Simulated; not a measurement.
# TiPd (Pm-3m), a vibration from a frozen displacement

Level of theory: DFT LDA, scalar-relativistic, plane waves, PAW. Settings: plane waves to 420 eV, k-mesh 16×16×16 (Γ-centred), Gaussian smearing 0.15 eV. No spin polarisation. Energies are free energies at this smearing, counted from the undisturbed cell; pressure is positive in compression.

The starting cell (as given, not relaxed at this level; it stands at -11.6 GPa, and it needn't be the usual structure):

```
Ti Pd
1.0
     3.18000    0.00000    0.00000
     0.00000    3.18000    0.00000
     0.00000    0.00000    3.18000
Ti Pd
1 1
Direct
  0.50000 0.50000 0.50000
  0.00000 0.00000 0.00000
```

Every Ti atom is moved by x along the Cartesian unit vector (-0.577, -0.577, -0.577); the cell and all other atoms stay fixed. The cell's volume is 32.16 Å³; the moved atoms weigh 47.867 u together and the others 106.420 u. Some rows repeat others by symmetry and weren't run.

```csv
x (Å),ΔE (meV/cell),total force on the moved atoms along the move (eV/Å),pressure (GPa)
-0.1000,11.60,0.2347,-11.1585
-0.0875,8.85,0.2042,-11.2571
-0.0750,6.49,0.1742,-11.3424
-0.0625,4.50,0.1445,-11.4145
-0.0500,2.87,0.1152,-11.4734
-0.0250,0.72,0.0573,-11.5519
0.0000,0.00,0.0000,-11.5781
0.0250,0.72,-0.0573,-11.5519
0.0500,2.87,-0.1152,-11.4734
0.0625,4.50,-0.1445,-11.4145
0.0750,6.49,-0.1742,-11.3424
0.0875,8.85,-0.2042,-11.2571
0.1000,11.60,-0.2347,-11.1585
```

What frequency belongs to this motion?

The force constant is k = −dF/dx = 2.293 eV/Å², from the parabola through x = -0.0250, 0 and 0.0250. In every cell the moved atoms swing against the rest, so the mass is μ = m₁m₂/(m₁ + m₂) = 33.016 u, and ν̃ = 521.5 cm⁻¹ × √(|k|/μ) = 137 cm⁻¹, at this cell's pressure of -11.6 GPa. To first order in x, and within 1 %, the force on every atom lies along the move and, within each of the two groups, in proportion to the atom's mass, so this is itself a mode at the zone centre of this cell.

How far does the harmonic law reach?

At x = -0.100 Å, kx²/2 = 11.47 meV against the computed 11.60 meV (+1.1 %): the well is still close to harmonic there.

The pressure changes with x². What does that say about the frequency under compression?

With E = k(V)x²/2, k ∝ V^(−2γ) and x scaling with the cell as V^(1/3), P − P0 = −∂E/∂V = (2γ − 2/3) ΔE/V. At x = 0.0500 Å, V(P − P0) = 32.16 × 0.10466 / 160.2 eV = 21.01 meV and ΔE = 2.87 meV, so γ = 1/3 + V(P − P0)/(2ΔE) = 3.99. This is the Grüneisen parameter of the motion under uniform scaling of the cell: shrinking the cell evenly by 1 % in volume raises the frequency by about 3.99 %.

In a metal these slopes depend on the k mesh and the smearing.

Cost: 7 of the runs behind this (LDA single point; inputs of 2 atoms) took 3 to 15 s of wall time each (median 12 s), on one thread (processor not recorded). The program was a development build.
